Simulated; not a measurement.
The system is Sn2Pt.

```
Pt Sn
1.0
     0.00000    3.21250    3.21250
     3.21250    0.00000    3.21250
     3.21250    3.21250    0.00000
Pt Sn
1 2
Direct
  0.00000 0.00000 0.00000
  0.75000 0.75000 0.75000
  0.25000 0.25000 0.25000
```

Base run:

| Item | Value |
| --- | --- |
| Program | unnamed code |
| Functional | r2SCAN |
| Potentials or basis | built-in PAW |
| Cutoff | 500 eV |
| Density cutoff | 2000 eV |
| k mesh | 5 × 5 × 5 |
| Occupations | fermi-dirac, width 0.05 eV |
| Spin | spin-orbit coupling, no magnetisation |

Its results: band gap on the k mesh none (metal or under the smearing width); pressure 2.4 GPa.

Problem. The run is repeated on the same cell with these changes: functional from r2SCAN to LDA; cutoff from 500 eV to 420 eV; density cutoff from 2000 eV to 1680 eV. What comes out?

Solution. Band gap on the k mesh none (metal or under the smearing width); pressure -1.6 GPa.

Caveats: the PAW data sets come from PBE, with cores solved anew for the run's functional, which leaves a small shift of forces and pressure.

Not every run made on this cell is shown here.

Wall times with 3 atoms in the input: LDA band structure with spin-orbit coupling, 70 s; r2SCAN band structure with spin-orbit coupling, 1.9 min. They ran on one thread of Intel Xeon at 2.3 GHz. Each time covers all that its run computed. The hosts were shared with other jobs. The program was a development build.
